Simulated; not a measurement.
# CuO (Tenorite) (C2/c): a series of runs

One crystal, CuO (Tenorite), is run at these levels: PBE, revPBE+D3(BJ), revPBE+D4; tasks: single point, relaxation of cell and atoms.

Everything below comes from runs of the program. Logs are shortened: lines on timing, memory, paths and dates and some standing lists are left out, and cuts for length are marked.

## (1) The structure

It takes space group C2/c (No. 15, monoclinic). The conventional cell has a = 4.684 Å, b = 3.423 Å, c = 5.129 Å, α = 90.00°, β = 99.54°, γ = 90.00°. Around Cu (site symmetry -1) lie 4 O at 1.95 to 1.96 Å. O (site symmetry 2) is surrounded by 4 Cu at 1.95 to 1.96 Å.

## (2) Single point, PBE

Input file input.yaml:

```yaml
crystal:
  lattice:
    - [2.34185, -1.7113, 0.0]
    - [2.34185, 1.7113, 0.0]
    - [-0.8500274268, 0.0, 5.0578693947]
  atoms:
    - { symbol: Cu, position: [0.5, 0.0, 0.5] }
    - { symbol: Cu, position: [0.0, 0.5, 0.0] }
    - { symbol: O, position: [0.4184, 0.5816, 0.75] }
    - { symbol: O, position: [0.5816, 0.4184, 0.25] }
hamiltonian:
  xc: pbe
  pseudopotentials: { kind: paw }
kpoints:
  mp_grid: { grid: [10, 10, 5] }
scf:
  occupations: { method: gaussian, width: 0.011 }
output:
  forces: true
  stress: true
  eigenvalues: true
```

Potentials or basis: built-in PAW.

Started as:

```sh
dft run input.yaml --threads 2 --pin off --max-ram 5632MiB --backend cpu --events-out ev --progress --plain --runs-dir out
```

Standard output:

```text
Warning: RAYON_NUM_THREADS=2 ignored (pool sized by the plan → 2); use --threads N
Engine: dft, x86_64-unknown-linux-gnu
Pseudopotentials: kind: paw
Pseudopotential: Cu, paw, valence charge 19, recommended cutoff 420 eV (normal), Cu.paw
Pseudopotential: O, paw, valence charge 6, recommended cutoff 420 eV (normal), O.paw
Functional definition: PBE
  parameter kappa = 0.804
  parameter beta = 0.06672455060314922
  exchange = pbe_x(kappa = kappa, mu = beta*pi^2/3)
  correlation = pbe_c(beta = beta)
Crystal: 4 atoms, lattice volume = 40.540 Å³
Basis set: ecut = 420 eV, 787 PW (Γ), exchange–correlation on 40×40×72 points (8 copies of the dense FFT grid, shifted against one another)
Bands: 30, of which v1, the nominal top of the filled ones, is band 25 counted from 1 (24 counted from 0)
Symmetry: 4 space group operations
Space group: C2/c (ITA 15), of the structure as read, at distance tolerance 3.4e-5 Å
k-points: 141 of 500
Non-local potential: Cu, projectors of the file, l = 0: 3, l = 1: 2, l = 2: 3, l = 3: 1
Non-local potential: O, projectors of the file, l = 0: 2, l = 1: 2, l = 2: 1
PAW form: soft (Blöchl's): semilocal exchange-correlation on the pseudo side does not see the compensation charge
PAW one-centre angular grid: Cu, 590 points (default); XC on 64 Gauss nodes
PAW one-centre angular grid: O, 110 points (default); XC on 64 Gauss nodes
Initial density: superposition of atomic densities (neutral atoms: chi_scale 0, normalization atom), corrected by the library's trained network
Initial wavefunctions: pseudopotential atomic-orbital guess
Functional: x = pbe(κ = 0.804, μ = 0.2195149727645171), c = pbe(β = 0.06672455060314922)
SCF iter   1: F=—  HF=-14382.350624 eV  |F-HF|=—  |Δ(HF+E_count)|=         —  Δρ=5.20e-3  dr2=2.68e-3  ethr=1.77e-3  ⟨swp⟩=5.0  Hψ=15021  notcnv=0
preconditioner: auto → Kerker (q_TF=auto, 2.825 Å⁻¹)  [metal: Δε(μ)=0.008 eV  Ē_g=11.246 eV  σ=0.011 eV  W_gap=0.35  n_scr=20 (ndim 8)  ℏωp=34.0 eV  f_vac=0.000  D(μ)=1.87/eV (n_scr^D=20)]
SCF iter   2: F=—  HF=-14382.349977 eV  |F-HF|=—  |Δ(HF+E_count)|=   6.47e-4  Δρ=2.59e-3  dr2=8.22e-4  ethr=5.36e-6  ⟨swp⟩=2.0  Hψ=8336  notcnv=0  defer=121
preconditioner: auto → Resta (q_TF=auto, 2.825 Å⁻¹)  ε∞=10.1  [insulator: Δε(μ)=0.012 eV  Ē_g=11.246 eV  σ=0.011 eV  W_gap=0.54  n_scr=20 (ndim 8)  ℏωp=34.0 eV  f_vac=0.000  D(μ)=1.83/eV (n_scr^D=20)  ε∞_Penn≈10.1]
SCF iter   3: F=—  HF=-14382.349778 eV  |F-HF|=—  |Δ(HF+E_count)|=   1.99e-4  Δρ=5.79e-4  dr2=1.05e-4  ethr=1.64e-6  ⟨swp⟩=2.0  Hψ=7090  notcnv=0  defer=121
SCF iter   4: F=—  HF=-14382.349767 eV  |F-HF|=—  |Δ(HF+E_count)|=   1.09e-5  Δρ=1.90e-4  dr2=1.19e-5  ethr=2.11e-7  ⟨swp⟩=2.0  Hψ=5449  notcnv=0  defer=121
SCF iter   5: F=—  HF=-14382.349784 eV  |F-HF|=—  |Δ(HF+E_count)|=   1.72e-5  Δρ=1.34e-4  dr2=4.33e-6  ethr=2.38e-8  ⟨swp⟩=2.0  Hψ=7230  notcnv=0  defer=121
SCF iter   6: F=—  HF=-14382.349783 eV  |F-HF|=—  |Δ(HF+E_count)|=   9.63e-7  Δρ=3.25e-5  dr2=3.03e-7  ethr=8.65e-9  ⟨swp⟩=2.3  Hψ=6549  notcnv=0  defer=121
SCF iter   7: F=-14382.349784 eV  HF=-14382.349784 eV  |F-HF|=3.09e-9  |Δ(HF+E_count)|=   9.84e-8  Δρ=6.55e-6  dr2=1.58e-8  ethr=2.00e-10  ⟨swp⟩=6.5  Hψ=16156  notcnv=0
SCF 1 converged in 7 iterations: F = -14382.349784 eV  dr2 = 1.58e-8
SCF converged after 7 iterations
Free energy (F): -14382.349784 eV
Harris-Foulkes:  -14382.349784 eV  (|F-HF|=3.09e-9)
Internal energy: -14382.349656 eV  (E = F + TS)
E sigma→0 (E₀):  -14382.349720 eV
Entropy (-TS):   -0.000128 eV (-0.032 meV/atom)
Fermi energy:    12.251121 eV
--- Per-component energies (eV) ---
  E_band       = -854.286273
  E_kinetic    = 943.174345
  E_local      = -9663.206134  (includes V_loc(G=0)·N_el)
  E_nonlocal   = 879.137893
  E_hartree    = 4186.589764
  E_xc         = -323.943770
  E_vxc        = -415.866771  (∫ρ·V_xc dr)
  E_paw        = -3639.779389  (= ΣΔE_a)
  E_vpaw       = -970.701594  (= ΣTr[D̂ρ^β])
  E_aug_tail   = 0.005569  (compensation charges beyond the density's cutoff)
  E_ewald      = -6764.327933
  E_smearing   = -0.000128  (= −TS)
  E_closure    = -0.000000  (closes the sum)
  Σ components = -14382.349784   (vs F -14382.349784, Δ=0.00e0)
--- Forces (eV/Å), atoms counted from 1 ---
  atom   1  Cu     0.00000000     0.00000000     0.00000000
  atom   2  Cu     0.00000000     0.00000000     0.00000000
  atom   3  O      0.00000000    -0.26321736    -0.00000000
  atom   4  O      0.00000000     0.26321736     0.00000000
  max |Σ_I F_I| component: 2.52e-29 eV/Å
--- Stress (GPa, compression-positive) ---
        5.471776      -0.000000      -1.304684
       -0.000000       6.896351       0.000000
       -1.304685       0.000000       4.676458
  P = ⅓ Tr σ = 5.6815 GPa (56.815 kbar)
--- Band table (eV; the first three rows and the last of 141) ---
  k-point 0: bands = ["-100.3352", "-100.3346", "-57.8703", "-57.8700", "-57.8376", "-57.8290", "-57.4244", "-57.4238", "-7.7321", "-6.3953", "4.0449", "6.6589", "7.0570", "8.9309", "9.1069", "9.1149", "9.1798", "9.2719", "9.5463", "9.6355", "9.8691", "10.0357", "10.0952", "10.5895", "12.4589", "13.1959", "13.9430", "18.2475", "20.3786", "25.5750"]
  k-point 1: bands = ["-100.3352", "-100.3347", "-57.8703", "-57.8700", "-57.8368", "-57.8298", "-57.4243", "-57.4239", "-7.6242", "-6.5489", "4.4253", "6.7401", "7.0869", "8.3183", "8.5874", "8.6475", "9.2913", "9.4771", "9.7344", "9.7494", "9.9676", "10.1563", "10.3383", "10.4847", "12.4272", "13.0403", "14.4764", "17.6934", "21.2137", "25.6164"]
  k-point 2: bands = ["-100.3350", "-100.3348", "-57.8701", "-57.8701", "-57.8346", "-57.8320", "-57.4242", "-57.4240", "-7.3260", "-6.9188", "5.4525", "6.8421", "6.9460", "7.1361", "8.2110", "8.2701", "9.4500", "9.5434", "9.8128", "9.8808", "9.9390", "10.1523", "10.6084", "10.7213", "12.3981", "12.6700", "15.5810", "16.7066", "22.9211", "24.8661"]
  k-point 140: bands = ["-100.3336", "-100.3335", "-57.8834", "-57.8821", "-57.8338", "-57.8320", "-57.4329", "-57.4320", "-6.3279", "-6.2170", "5.3731", "5.8830", "6.5761", "6.6613", "7.0367", "7.4252", "9.4063", "9.6973", "9.9889", "10.0086", "10.5130", "10.5247", "10.9113", "11.0056", "11.5646", "12.2138", "16.8652", "18.0357", "20.8826", "21.5766"]
```

Run time: 15 s. Hardware: 2 threads of Intel Xeon at 2.50GHz (Skylake/Cascade Lake), shared host; peak memory 0.43 GiB.

Results:

- Free energy: -14382.3498 eV
- Pressure: 5.7 GPa
- Largest force: 0.263 eV/Å
- Band gap on the k mesh: none (metal or under the smearing width)

Forces in eV/Å, atoms in the order of the input:
```
Cu   0.000  0.000  0.000
Cu   0.000  0.000  0.000
O    0.000 -0.263  0.000
O    0.000  0.263  0.000
```

Caveat: the pressure holds a Pulay correction of +0.7 GPa for the finite cutoff; the run has no spin polarisation; semilocal functionals often make such compounds metallic where correlation or magnetic order opens a gap, which also shifts bond lengths. With open d or f shells a metallic result of PBE can be an artefact of self-interaction; +U or a hybrid may open a gap.

## (3) Relaxation of cell and atoms, PBE

input.yaml: that of step 2 with these lines changed.

```diff
@@ -16,3 +16,3 @@
 scf:
-  occupations: { method: gaussian, width: 0.011 }
+  occupations: { method: fermi_dirac, width: 0.05 }
 output:
@@ -20,2 +20,5 @@
   stress: true
-  eigenvalues: true
+relax:
+  f_tol: 0.01
+  max_steps: 40
+  cell: { stress_tol: 0.05 }
```

Potentials or basis: built-in PAW.

Started as:

```sh
dft run input.yaml --threads 2 --pin off --max-ram 5632MiB --backend cpu --events-out ev --progress --plain --runs-dir out
```

Standard output:

```text
Warning: RAYON_NUM_THREADS=2 ignored (pool sized by the plan → 2); use --threads N
Engine: dft, x86_64-unknown-linux-gnu
Pseudopotentials: kind: paw
Pseudopotential: Cu, paw, valence charge 19, recommended cutoff 420 eV (normal), Cu.paw
Pseudopotential: O, paw, valence charge 6, recommended cutoff 420 eV (normal), O.paw
Functional definition: PBE
  parameter kappa = 0.804
  parameter beta = 0.06672455060314922
  exchange = pbe_x(kappa = kappa, mu = beta*pi^2/3)
  correlation = pbe_c(beta = beta)
Crystal: 4 atoms, lattice volume = 40.540 Å³
Basis set: ecut = 420 eV, 787 PW (Γ), exchange–correlation on 40×40×72 points (8 copies of the dense FFT grid, shifted against one another)
Bands: 30, of which v1, the nominal top of the filled ones, is band 25 counted from 1 (24 counted from 0)
Symmetry: 4 space group operations
Space group: C2/c (ITA 15), of the structure as read, at distance tolerance 3.4e-5 Å
k-points: 141 of 500
Non-local potential: Cu, projectors of the file, l = 0: 3, l = 1: 2, l = 2: 3, l = 3: 1
Non-local potential: O, projectors of the file, l = 0: 2, l = 1: 2, l = 2: 1
PAW form: soft (Blöchl's): semilocal exchange-correlation on the pseudo side does not see the compensation charge
PAW one-centre angular grid: Cu, 590 points (default); XC on 64 Gauss nodes
PAW one-centre angular grid: O, 110 points (default); XC on 64 Gauss nodes
Initial density: superposition of atomic densities (neutral atoms: chi_scale 0, normalization atom), corrected by the library's trained network
Initial wavefunctions: pseudopotential atomic-orbital guess
Functional: x = pbe(κ = 0.804, μ = 0.2195149727645171), c = pbe(β = 0.06672455060314922)
SCF iter   1: F=—  HF=-14382.360414 eV  |F-HF|=—  |Δ(HF+E_count)|=         —  Δρ=4.90e-3  dr2=2.38e-3  ethr=1.77e-3  ⟨swp⟩=5.8  Hψ=14729  notcnv=0
preconditioner: auto → Kerker (q_TF=auto, 2.825 Å⁻¹)  [metal: Δε(μ)=0.011 eV  Ē_g=11.257 eV  σ=0.050 eV  W_gap=0.06  n_scr=20 (ndim 8)  ℏωp=34.0 eV  f_vac=0.000  D(μ)=2.37/eV (n_scr^D=26)]
SCF iter   2: F=—  HF=-14382.359963 eV  |F-HF|=—  |Δ(HF+E_count)|=   4.51e-4  Δρ=2.41e-3  dr2=7.19e-4  ethr=4.76e-6  ⟨swp⟩=2.0  Hψ=7716  notcnv=0
SCF iter   3: F=—  HF=-14382.359819 eV  |F-HF|=—  |Δ(HF+E_count)|=   1.44e-4  Δρ=3.89e-4  dr2=4.81e-5  ethr=1.44e-6  ⟨swp⟩=2.9  Hψ=6429  notcnv=0
SCF iter   4: F=—  HF=-14382.359834 eV  |F-HF|=—  |Δ(HF+E_count)|=   1.54e-5  Δρ=1.37e-4  dr2=6.53e-6  ethr=9.62e-8  ⟨swp⟩=2.0  Hψ=6657  notcnv=0
SCF iter   5: F=—  HF=-14382.359835 eV  |F-HF|=—  |Δ(HF+E_count)|=   1.04e-6  Δρ=6.30e-5  dr2=9.69e-7  ethr=1.31e-8  ⟨swp⟩=2.7  Hψ=7202  notcnv=0
SCF iter   6: F=—  HF=-14382.359835 eV  |F-HF|=—  |Δ(HF+E_count)|=   1.19e-7  Δρ=3.72e-5  dr2=3.70e-7  ethr=1.94e-9  ⟨swp⟩=2.0  Hψ=7644  notcnv=0
SCF iter   7: F=-14382.359835 eV  HF=-14382.359835 eV  |F-HF|=9.39e-9  |Δ(HF+E_count)|=   9.44e-8  Δρ=8.03e-6  dr2=2.45e-8  ethr=2.00e-10  ⟨swp⟩=2.8  Hψ=15744  notcnv=0
SCF 1 converged in 7 iterations: F = -14382.359835 eV  dr2 = 2.45e-8
relax step   1: F+E_penalty+E_count = -14382.35983538 eV  Δ(F+E_penalty+E_count) = +0.000e0 eV  max|allowed force component| = 2.627e-1 eV/Å  Δτ_max = 0.0000 Å  P = +5.723 GPa  Ω = 40.540 Å³  (7 SCF iters, dr2 threshold 1.00e-7 eV, accepted)
Crystal: 4 atoms, lattice volume = 41.890 Å³
Basis set: ecut = 420 eV, 819 PW (Γ), exchange–correlation on 40×40×72 points (8 copies of the dense FFT grid, shifted against one another)
Initial density: handed on by an earlier stage of this run
Initial wavefunctions: those handed on with the density
iter 1 solved again at ethr=1.24e-5 eV; its pass at ethr=3.10e-3 eV (dr2=6.18e-3 eV) is discarded
SCF iter   1: F=—  HF=-14382.413668 eV  |F-HF|=—  |Δ(HF+E_count)|=         —  Δρ=5.79e-3  dr2=6.44e-3  ethr=1.24e-5  ⟨swp⟩=2.0  Hψ=23218  notcnv=0
[... 87 lines left out ...]
preconditioner: auto → LDOS  [metal: Δε(μ)=0.030 eV  Ē_g=11.028 eV  σ=0.050 eV  W_gap=0.15  n_scr=16 (ndim 8)  ℏωp=32.6 eV  f_vac=0.040  D(μ)=2.52/eV (n_scr^D=22)  β→1.0]
SCF iter   2: F=—  HF=-14382.545869 eV  |F-HF|=—  |Δ(HF+E_count)|=   6.38e-4  Δρ=1.21e-3  dr2=3.37e-4  ethr=5.94e-6  ⟨swp⟩=2.0  Hψ=6586  notcnv=0
SCF iter   3: F=—  HF=-14382.545697 eV  |F-HF|=—  |Δ(HF+E_count)|=   1.72e-4  Δρ=8.95e-4  dr2=1.85e-4  ethr=6.75e-7  ⟨swp⟩=2.0  Hψ=7172  notcnv=0
SCF iter   4: F=—  HF=-14382.545641 eV  |F-HF|=—  |Δ(HF+E_count)|=   5.66e-5  Δρ=2.25e-4  dr2=9.73e-6  ethr=3.69e-7  ⟨swp⟩=2.0  Hψ=6112  notcnv=0
[... 105 lines left out ...]
SCF iter   2: F=—  HF=-14382.572500 eV  |F-HF|=—  |Δ(HF+E_count)|=   1.25e-4  Δρ=3.44e-5  dr2=1.99e-7  ethr=1.60e-8  ⟨swp⟩=2.8  Hψ=7930  notcnv=0
SCF iter   3: F=—  HF=-14382.572500 eV  |F-HF|=—  |Δ(HF+E_count)|=   9.26e-8  Δρ=2.27e-5  dr2=1.15e-7  ethr=4.01e-11  ⟨swp⟩=4.6  Hψ=15903  notcnv=0
SCF iter   4: F=-14382.572500 eV  HF=-14382.572500 eV  |F-HF|=2.17e-8  |Δ(HF+E_count)|=   2.96e-8  Δρ=8.33e-6  dr2=1.43e-8  ethr=4.01e-11  ⟨swp⟩=3.0  Hψ=17335  notcnv=0
SCF 19 converged in 4 iterations: F = -14382.572500 eV  dr2 = 1.43e-8
relax step  19: F+E_penalty+E_count = -14382.57249977 eV  Δ(F+E_penalty+E_count) = -2.747e-5 eV  max|allowed force component| = 2.075e-4 eV/Å  Δτ_max = 0.0004 Å  P = +0.003 GPa  Ω = 44.804 Å³  energy of the carried Pulay correction = -2.392e-5 eV  (4 SCF iters, dr2 threshold 2.01e-8 eV, accepted)
iter 1 solved again at ethr=9.21e-8 eV; its pass at ethr=3.10e-3 eV (dr2=4.61e-5 eV) is discarded
SCF iter   1: F=—  HF=-14382.572691 eV  |F-HF|=—  |Δ(HF+E_count)|=         —  Δρ=5.63e-5  dr2=6.20e-8  ethr=9.21e-8  ⟨swp⟩=3.0  Hψ=26250  notcnv=0
preconditioner: auto → LDOS  [metal: Δε(μ)=0.072 eV  Ē_g=11.068 eV  σ=0.050 eV  W_gap=0.32  n_scr=16 (ndim 8)  ℏωp=32.3 eV  f_vac=0.049  D(μ)=2.53/eV (n_scr^D=20)  β→1.0]
SCF iter   2: F=—  HF=-14382.572571 eV  |F-HF|=—  |Δ(HF+E_count)|=   1.19e-4  Δρ=1.50e-5  dr2=5.36e-8  ethr=1.24e-10  ⟨swp⟩=2.0  Hψ=7793  notcnv=0
SCF iter   3: F=—  HF=-14382.572571 eV  |F-HF|=—  |Δ(HF+E_count)|=   1.12e-8  Δρ=7.06e-6  dr2=1.19e-8  ethr=1.07e-10  ⟨swp⟩=2.0  Hψ=7512  notcnv=0
SCF iter   4: F=—  HF=-14382.572571 eV  |F-HF|=—  |Δ(HF+E_count)|=   4.87e-9  Δρ=1.25e-6  dr2=5.92e-10  ethr=2.38e-11  ⟨swp⟩=2.0  Hψ=6392  notcnv=0
SCF iter   5: F=—  HF=-14382.572571 eV  |F-HF|=—  |Δ(HF+E_count)|=  1.09e-11  Δρ=1.06e-6  dr2=3.48e-10  ethr=1.18e-12  ⟨swp⟩=2.3  Hψ=6840  notcnv=0
SCF iter   6: F=-14382.572571 eV  HF=-14382.572571 eV  |F-HF|=1.46e-11  |Δ(HF+E_count)|=  3.64e-12  Δρ=2.39e-7  dr2=1.64e-11  ethr=1.00e-12  ⟨swp⟩=3.0  Hψ=15641  notcnv=0
SCF 20 converged in 6 iterations: F = -14382.572571 eV  dr2 = 1.64e-11
relax step  20: F+E_penalty+E_count = -14382.57257146 eV  Δ(F+E_penalty+E_count) = -7.169e-5 eV  max|allowed force component| = 1.990e-4 eV/Å  Δτ_max = 0.0000 Å  P = +0.004 GPa  Ω = 44.804 Å³  stress off target by 2.56e-2 GPa  SCF on the basis re-selected at this cell (its energy is not comparable with the rows above)  (6 SCF iters)
basis re-selected at this cell: Δ(F+E_penalty+E_count) = -7.169e-5 eV, ΔP = +0.001 GPa vs the last step (what re-selecting the basis moved, of the pressure what is left beyond the Pulay correction that the steps carried, after the strain that the cell walked since its last selection, with what the two solves' SCF thresholds leave and, on support functions, any second-order correction that the steps lacked; it is no measure of the basis error at this ecutwfc). This SCF's stress stands 2.56e-2 GPa from its target on what of the cell is left free (relax.cell.stress_tol is 5.00e-2 GPa) and its largest allowed force component is 1.99e-4 eV/Å (relax.f_tol is 1.00e-2 eV/Å): within both
SCF converged after 6 iterations
Free energy (F): -14382.572571 eV
Harris-Foulkes:  -14382.572571 eV  (|F-HF|=1.46e-11)
Internal energy: -14382.551807 eV  (E = F + TS)
E sigma→0 (E₀):  -14382.562189 eV
Entropy (-TS):   -0.020764 eV (-5.191 meV/atom)
Fermi energy:    10.661960 eV
--- Per-component energies (eV) ---
  E_band       = -934.593798
  E_kinetic    = 941.013434
  E_local      = -10197.402043  (includes V_loc(G=0)·N_el)
  E_nonlocal   = 875.993652
  E_hartree    = 4413.582080
  E_xc         = -323.246737
  E_vxc        = -414.856951  (∫ρ·V_xc dr)
  E_paw        = -3637.407940  (= ΣΔE_a)
  E_vpaw       = -966.511109  (= ΣTr[D̂ρ^β])
  E_aug_tail   = 0.005514  (compensation charges beyond the density's cutoff)
  E_ewald      = -6455.089767
  E_smearing   = -0.020764  (= −TS)
  E_closure    = -0.000000  (closes the sum)
  Σ components = -14382.572571   (vs F -14382.572571, Δ=0.00e0)
--- Forces (eV/Å), atoms counted from 1 ---
  atom   1  Cu     0.00000000     0.00000000     0.00000000
  atom   2  Cu     0.00000000     0.00000000     0.00000000
  atom   3  O      0.00000000    -0.00019896     0.00000000
  atom   4  O      0.00000000     0.00019896     0.00000000
  max |Σ_I F_I| component: 1.89e-29 eV/Å
--- Stress (GPa, compression-positive) ---
       -0.014379       0.000000      -0.006996
        0.000000       0.025574       0.000000
       -0.006996       0.000000      -0.000071
  P = ⅓ Tr σ = 0.0037 GPa (0.037 kbar)
--- Relaxed structure (15 steps of the walk, 15 accepted, 5 SCFs on fresh bases) ---
  F+E_penalty+E_count = -14382.57257146 eV   max|allowed force component| = 1.990e-4 eV/Å   (the final SCF, on the basis selected at the relaxed cell)
  cell:  # Å, volume = 44.8040 Å³
    - [2.0821479661616045, -2.0832791743320622, 0.1637886947973318]
    - [2.0821479661616045, 2.0832791743320622, 0.1637886947973318]
    - [-0.40201594947580693, 1.6654136087750292e-17, 5.13287295577897]
  atoms:
    - { symbol: Cu, position: [0.5, -6.938893903907228e-18, 0.5] }
    - { symbol: Cu, position: [-3.0357660829594124e-18, 0.5, 0.0] }
    - { symbol: O, position: [0.5000754545442554, 0.4999245454557446, 0.7500000000000001] }
    - { symbol: O, position: [0.49992454545574455, 0.5000754545442554, 0.24999999999999997] }
```

It took 4.5 min on 2 threads of Intel Xeon at 2.50GHz (Skylake/Cascade Lake), shared host; peak memory 0.47 GiB.

What came out:

| Item | Value |
| --- | --- |
| Free energy | -14382.5726 eV |
| Relaxed volume | 11.20 Å³/atom |
| Relaxed cell | a = 2.950 Å, b = 2.950 Å, c = 5.149 Å, α = 89.99°, β = 89.99°, γ = 89.85° |
| Space group after relaxing (to 0.05 Å) | P4_2/mmc (No. 131) |
| Energy gained by relaxing | 53.2 meV/atom |
| Ionic steps | 20 |
| Pressure after relaxing | 0.0 GPa |

Step by step:
| step | energy change (eV) | largest force (eV/Å) | volume (Å³) |
| --- | --- | --- | --- |
| 1 | 0.0000 | 0.2627 | 40.54 |
| 2 | -0.0532 | 0.2513 | 41.89 |
| 3 | -0.0975 | 0.0933 | 43.50 |
| 4 | -0.1132 | 0.0508 | 43.65 |
| 5 | -0.1183 | 0.0014 | 43.59 |
| 6 | -0.1183 | 0.0075 | 43.68 |
| 7 | -0.1187 | 0.0008 | 43.63 |
| 8 | -0.1666 | 0.0025 | 43.63 |
| 9 | -0.1858 | 0.0050 | 44.25 |
| 10 | -0.1922 | 0.0015 | 44.64 |
| 11 | -0.1928 | 0.0005 | 44.58 |
| 12 | -0.1927 | 0.0005 | 44.59 |
| 13 | -0.2061 | 0.0022 | 44.59 |
| 14 | -0.2096 | 0.0005 | 44.73 |
| 15 | -0.2099 | 0.0009 | 44.78 |
| 16 | -0.2121 | 0.0007 | 44.78 |
| 17 | -0.2125 | 0.0005 | 44.80 |
| 18 | -0.2126 | 0.0004 | 44.80 |
| 19 | -0.2127 | 0.0002 | 44.80 |
| 20 | -0.2127 | 0.0002 | 44.80 |

Final structure:
```
Cu O
1.0
     2.08215   -2.08328    0.16379
     2.08215    2.08328    0.16379
    -0.40202    0.00000    5.13287
Cu O
2 2
Cartesian
  0.8401 -1.0416 2.6483
  1.0411 1.0416 0.0819
  1.7806 -0.0003 4.0134
  1.9816 0.0003 1.4470
```

Caveat: the plane-wave basis is chosen anew once the cell has moved, so the energies of steps on either side of that aren't comparable; the pressure holds a Pulay correction of +0.6 GPa for the finite cutoff; the volume moved by +11 % from the deposited cell, more than functionals usually miss; the run has no spin polarisation.

[end of part 1 of 2]
